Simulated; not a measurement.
# A vibration from a frozen displacement in Hf2N

Level of theory: DFT PBEsol, scalar-relativistic, plane waves, PAW. Settings: plane waves to 420 eV, k-mesh 10×10×14 (Γ-centred), Gaussian smearing 0.15 eV. Spin–orbit coupling is left out, which matters for the heavy elements here. No spin polarisation. Energies are free energies at this smearing, counted from the undisturbed cell; pressure is positive in compression.

Reference structure (relaxed at this level; it needn't be the usual structure):

```xyz
6
Lattice="5.2955 0.0000 0.0000 0.0000 5.2955 0.0000 0.0000 0.0000 3.2274" Properties=species:S:1:pos:R:3 pbc="T T T"
Hf    1.5646    1.5646    0.0000
Hf    3.7309    3.7309    0.0000
Hf    4.2124    1.0831    1.6137
Hf    1.0831    4.2124    1.6137
N     0.0000    0.0000    0.0000
N     2.6478    2.6478    1.6137
```

Atom 5 (N) is moved by x along the Cartesian unit vector (0.000, 0.000, -1.000); the cell and all other atoms stay fixed. The cell's volume is 90.51 Å³; the moved atoms weigh 14.007 u together and the others 727.967 u. Some rows repeat others by symmetry and weren't run.

| x (Å) | ΔE (meV/cell) | total force on the moved atoms along the move (eV/Å) | pressure (GPa) |
| --- | --- | --- | --- |
| -0.2000 | 314.95 | 3.1378 | 1.5909 |
| -0.1800 | 255.28 | 2.8284 | 1.2877 |
| -0.1600 | 201.82 | 2.5174 | 1.0162 |
| -0.1200 | 113.62 | 1.8917 | 0.5685 |
| -0.0800 | 50.53 | 1.2627 | 0.2486 |
| -0.0400 | 12.64 | 0.6317 | 0.0567 |
| 0.0000 | 0.00 | 0.0000 | -0.0073 |
| 0.0400 | 12.64 | -0.6317 | 0.0567 |
| 0.0800 | 50.53 | -1.2627 | 0.2486 |
| 0.1200 | 113.62 | -1.8917 | 0.5685 |
| 0.1600 | 201.82 | -2.5174 | 1.0162 |
| 0.1800 | 255.28 | -2.8284 | 1.2877 |
| 0.2000 | 314.95 | -3.1378 | 1.5909 |

What frequency belongs to this motion?

The force constant is k = −dF/dx = 15.793 eV/Å², from the parabola through x = -0.0400, 0 and 0.0400. In every cell the moved atoms swing against the rest, so the mass is μ = m₁m₂/(m₁ + m₂) = 13.743 u, and ν̃ = 521.5 cm⁻¹ × √(|k|/μ) = 559 cm⁻¹. The pattern needn't be a normal mode: ν̃² is then a weighted mean of the squared nonzero frequencies at the zone centre of this cell, so it lies between the lowest and the highest of them.

How far does the harmonic law reach?

At x = -0.200 Å, kx²/2 = 315.85 meV against the computed 314.95 meV (-0.3 %): the well is still close to harmonic there.

The pressure changes with x². What does that say about the frequency under compression?

With E = k(V)x²/2, k ∝ V^(−2γ) and x scaling with the cell as V^(1/3), P − P0 = −∂E/∂V = (2γ − 2/3) ΔE/V. At x = 0.0800 Å, V(P − P0) = 90.51 × 0.25585 / 160.2 eV = 144.53 meV and ΔE = 50.53 meV, so γ = 1/3 + V(P − P0)/(2ΔE) = 1.76. This is the Grüneisen parameter of the motion under uniform scaling of the cell: shrinking the cell evenly by 1 % in volume raises the frequency by about 1.76 %.

In a metal these slopes depend on the k mesh and the smearing.

The nitrogen atom sits in a stiff, almost parabolic well, and the motion is fast because a light atom vibrates within a much heavier hafnium framework. In this anti-rutile arrangement nitrogen occupies a distorted octahedron of hafnium, held by polar covalent bonds between N 2p and Hf 5d states. Moving it along c shortens two of these bonds and lengthens two others. The mirror plane through the site removes odd terms from the energy, so the first anharmonic correction is quartic. Its slight softening suggests that the stiffening of the compressed bonds and the weakening of the stretched ones nearly cancel.

The positive Grüneisen parameter fits the usual picture in which shorter metal–nitrogen contacts steepen the repulsion and strengthen the orbital overlap. Because only one of the two equivalent nitrogen atoms moves, the displacement mixes in-phase and out-of-phase patterns, so 559 cm⁻¹ shouldn't be assigned to a single infrared or Raman line. Nor does the positive curvature establish dynamical stability, since a soft mode could be hidden in the average or lie elsewhere in the zone.

Time and hardware: 7 of the runs behind this (PBEsol single point; inputs of 6 atoms) took 22 to 47 s of wall time each (median 46 s), on 1 to 2 threads of AMD EPYC 9R45 (Zen 5) or Intel Xeon Platinum 8488C (Sapphire Rapids). Launch command of the longest: `dft run input.yaml --threads 1 --pin off --max-ram 2560MiB --backend cpu --events-out ev --progress --plain --runs-dir out`. The hosts were shared, and the program was a development build.
